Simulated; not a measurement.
**Zone-centre phonons of CsH at 32 GPa: input and output**

Computed with an electronic-structure code, DFT PBEsol, scalar-relativistic, plane waves, PAW.

It can be run as:
```bash
dft run input.yaml --threads 1 --pin off --backend cpu --events-out ev --progress --plain --runs-dir out  # memory cap (--max-ram) not shown
```

Input (bare energies are in eV):
```yaml
crystal:
  lattice:
    - [3.0921846045, 0.0, 0.0]
    - [0.0, 3.0921846045, 0.0]
    - [0.0, 0.0, 3.0921846045]
  atoms:
    - { symbol: Cs, position: [0.0, 0.0, 0.0] }
    - { symbol: H, position: [0.5, 0.5, 0.5] }
basis:
  ecutwfc: 420
kpoints:
  mp_grid: { grid: [8, 8, 8] }
hamiltonian:
  xc: pbesol
scf:
  occupations: { method: fixed }
output:
  eigenvalues: true
phonons:
  method: dfpt
  dielectric: true
  rigid_motions: translations
  eigenvectors: true
```

Results section of the output:
```
--- Phonons (Γ-DFPT): 2 representative perturbations + reference, on 75 of 512 k-points (Σ response iterations 8) ---
  k mesh reduced under 8 symmetry operations, with k and −k counted as one. Each operation leaves every solved perturbation unchanged. A smaller set is not considered because the run solves the response ...
  ASR residual: 3.613e-4 → 0.000e0 eV/Å²; symmetrization residual: 3.077e-7 eV/Å²
  ASR residual per site (eV/Å²): 1.52e-4 3.61e-4
  Γ frequencies (cm⁻¹): 0.00 0.00 0.00 883.19 883.19 883.19
  ε∞ (high-frequency dielectric tensor):
        6.210096     0.000000     0.000000
        0.000000     6.210096     0.000000
        0.000000     0.000000     6.210096
  ε⁰ (static dielectric tensor: ions relaxed, cell fixed):
        9.352051     0.000000     0.000000
        0.000000     9.352051    -0.000000
        0.000000    -0.000000     9.352051
  ε⁰ − ε∞ (ionic part):
        3.141956     0.000000     0.000000
        0.000000     3.141956    -0.000000
        0.000000    -0.000000     3.141956
  softest optical mode at Γ: 883.19 cm⁻¹; the repairs (sum rule, projections) moved no ω² at Γ by more than (9.90 cm⁻¹)²
  Born effective charges Z* (e; rows j = field, columns β = displacement):
    site 0:
         1.21375    0.00000    0.00000
        -0.00000    1.21375    0.00000
         0.00000    0.00000    1.21375
    site 1:
        -1.21375   -0.00000    0.00000
         0.00000   -1.21375    0.00000
        -0.00000    0.00000   -1.21375
  Z* charge neutrality: 2.599e-3 e pre-enforcement
  solved inside a basis spanned on kpoints, on 8×8×8 k-points, its susceptibility summed on 12×12×12: ε∞ is read to err by 2.2e-2, Z* by 1.1e-2 e (field_mesh: kpoints solves on kpoints); Z* is corrected for ...
  optical modes at Γ without the LO–TO term, one row a degenerate level:
      ω (cm⁻¹) modes IR ((D/Å)²/amu)
        883.19      3           101.9215
  optical modes at Γ + LO–TO along q̂ = [1.0000, 0.0000, 0.0000]:
      ω (cm⁻¹) modes IR ((D/Å)²/amu)
        883.19      2            67.9477
       1083.82      1            33.9738
  optical modes at Γ + LO–TO along q̂ = [0.0000, 1.0000, 0.0000]:
      ω (cm⁻¹) modes IR ((D/Å)²/amu)
        883.19      2            67.9477
       1083.82      1            33.9738
  optical modes at Γ + LO–TO along q̂ = [0.0000, 0.0000, 1.0000]:
      ω (cm⁻¹) modes IR ((D/Å)²/amu)
        883.19      2            67.9477
       1083.82      1            33.9738
```

Spin–orbit coupling is left out, which matters for heavy elements. Other phases may be more stable at this pressure. The run warned that the force constants aren't converged on this k mesh, so the frequencies and all that is formed from them are rough. The bands were filled as in an insulator; under compression the gap may have closed between mesh points.

This CsCl-type form isn't the usual stable structure of the compound at low pressure.

The PBEsol phonon run behind this took 16 s (wall time) on one thread (processor not recorded). The program was a development build.
